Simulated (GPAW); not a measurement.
Runs of GPAW 26.7.0 on CuNiAu. Symmetry: P3m1, No. 156, trigonal system. Conventional cell: a = 2.746 Å, b = 2.746 Å, c = 6.341 Å, α = 90.00°, β = 90.00°, γ = 120.00°. Around Au (site symmetry 3m) lie 3 Ni at 2.71 Å and 3 Cu at 2.74 Å and 6 Au at 2.75 Å. Cu (site symmetry 3m) is surrounded by 3 Ni at 2.48 Å and 3 Au at 2.74 Å and 6 Cu at 2.75 Å. Around Ni (site symmetry 3m) lie 3 Cu at 2.48 Å and 3 Au at 2.71 Å and 6 Ni at 2.75 Å. The cell comes from a database or a generator and needn't be the stable form of this composition.

| task | level | potentials or basis | k mesh | band path | band points | ranks | mesh quality | pressure (GPa) | moment (μB) | V0 of scaled cells (Å³/atom) | B0 (GPa) | largest force (eV/Å) |
| --- | --- | --- | --- | --- | --- | --- | --- | --- | --- | --- | --- | --- |
| band structure | PBEsol | PAW data sets generated in the run's folder for this functional, pw | 7 × 7 × 3 | GMKGALHA,LM,KH | 100 | - | coarse | -4.3 | 0.45 | - | - | 0.05 |
| equation of state | LDA | the program's PAW data sets (release 1.2.1) made for this functional, pw | 7 × 7 × 3 | - | - | - | coarse | - | - | 13.06 | (b) | - |
| equation of state | PBEsol | PAW data sets generated in the run's folder for this functional, pw | 11 × 11 × 4 | - | - | 4 | not flagged | - | - | 13.42 | 183 | - |
| band structure | LDA | the program's PAW data sets (release 1.2.1) made for this functional, pw | 7 × 7 × 3 | GMKGALHA,LM,KH | 100 | - | coarse | -9.8 | 0.40 | - | - | 0.05 |
| equation of state | PBE | GPAW PAW data sets (gpaw-data 1.2.1), pw | 7 × 7 × 3 | - | - | - | coarse | - | - | (a) | 153 | - |
| single point | PBEsol | PAW data sets generated in the run's folder for this functional, pw | 11 × 11 × 4 | - | - | - | not flagged | -4.8 | 0.00 | - | - | 0.01 |

Alike in all rows: spin collinear, ferromagnetic start; cell as given; cutoff (eV) 600; smearing fermi-dirac 0.05 eV.

**Question.** Fill in the values left out.

**Answer.** (a) 14.11; (b) 202.

Caveats: some runs use coarse meshes; with these Cu and Au data sets, volumes or pressures lay over 1.5 % or 2 GPa off other programs in two to four cells of ten; the stock nickel data set gives pressures a few GPa off other programs; the cell was scaled at fixed shape and fractional positions, which overstates the stiffness of a crystal with free parameters, most of all of layers and chains (some runs).

Not every run made on this cell is shown here.

Wall-clock times with 3 atoms in the input: LDA band structure, 2.1 min on one thread; PBEsol band structure, 2.3 min on one thread; PBEsol single point, 2.7 min on one thread; LDA equation of state, 5.2 min on one thread; PBE equation of state, 5.5 min on one thread; PBEsol equation of state, 5.6 min on 4 MPI ranks. They ran on Arm Neoverse V2. Each time covers all that its run computed. The hosts were shared with other jobs, which can slow a run.
